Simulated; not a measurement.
A run of the program is set up as follows.

Contents of input.yaml:

```yaml
crystal:
  lattice:
    - [3.188725, 0.0, 0.0]
    - [0.0, 3.188725, 0.0]
    - [0.0, 0.0, 3.309863]
  atoms:
    - { symbol: Au, position: [0.0, 0.0, 0.0] }
    - { symbol: Mn, position: [0.5, 0.5, 0.5], spin: 4.0 }
kpoints:
  mp_grid: { grid: [8, 8, 8] }
  band_path:
    path:
      - [0.0, 0.0, 0.0]
      - [0.0, 0.5, 0.0]
      - [0.5, 0.5, 0.0]
      - [0.0, 0.0, 0.0]
      - [0.0, 0.0, 0.5]
      - [0.0, 0.5, 0.5]
      - [0.5, 0.5, 0.5]
      - [0.0, 0.0, 0.5]
    npoints: 12
scf:
  occupations: { method: fermi_dirac, width: 0.05 }
hamiltonian:
  xc: pbesol
  pseudopotentials: { kind: all_electron, datasets: crystal }
magnetization:
  spin_polarized: true
output:
  forces: true
  stress: true
  eigenvalues: true
```

Potentials or basis: all-electron PAW datasets made for the crystal.

Run with:

```bash
$ dft run input.yaml --threads 2 --pin off --max-ram 6144MiB --backend cpu --events-out ev --progress --plain --runs-dir out
```

Q: Predict the pressure.

A: -7.8 GPa.

Q: Predict the absolute moment.

A: 4.26 μB per cell.

Levels at the corners of the path, in eV from the Fermi level:
Spin up:
```tsv
point	band 15	band 16	band 17	band 18	band 19	band 20	band 21	band 22	band 23
Γ	-2.46	-2.30	-1.54	-1.50	-1.50	5.32	6.41	6.41	10.97
X	-3.33	-2.76	-2.63	-2.19	-2.04	-1.22	11.30	11.76	12.30
M	-2.16	-1.87	-1.27	-1.27	-0.80	-0.80	2.53	5.10	12.24
Γ	-2.46	-2.30	-1.54	-1.50	-1.50	5.32	6.41	6.41	10.97
Z	-3.38	-2.62	-2.62	-2.49	-2.14	-1.50	11.96	11.96	12.16
R	-2.35	-1.94	-1.30	-1.30	-1.02	-1.01	2.23	4.73	12.83
A	-3.04	-2.88	-1.95	-1.86	3.05	5.28	5.29	5.29	5.52
Z	-3.38	-2.62	-2.62	-2.49	-2.14	-1.50	11.96	11.96	12.16
```
Spin down:
```
point  band 11  band 12  band 13  band 14  band 15  band 16  band 17  band 18  band 19  band 20
    Γ    -5.81    -3.94    -3.94    -3.79     0.77     0.94     1.85     1.85     1.86     5.84
    X    -4.55    -4.38    -3.85    -3.66    -1.94     0.07     0.47     0.68     1.43     2.46
    M    -4.81    -4.81    -2.85    -1.26    -0.39    -0.39     1.33     1.88     1.88     2.21
    Γ    -5.81    -3.94    -3.94    -3.79     0.77     0.94     1.85     1.85     1.86     5.84
    Z    -4.34    -4.34    -4.06    -3.58    -2.40     0.00     0.70     0.70     1.50     2.20
    R    -4.63    -4.57    -3.01    -1.55    -0.63    -0.61     1.09     1.86     1.90     2.13
    A    -5.52    -2.98    -2.82    -1.22    -1.15    -1.15     2.14     2.24     3.02     6.70
    Z    -4.34    -4.34    -4.06    -3.58    -2.40     0.00     0.70     0.70     1.50     2.20
```

Caveat: spin-orbit coupling is left out, which moves the levels of the heavy elements.

Cost: the PBEsol band structure behind this (2 atoms in its input) took 22 s of wall time on 2 threads of Arm Neoverse V2, with a peak memory of 0.87 GiB. The host was shared, so the time is rough. The program was a development build.
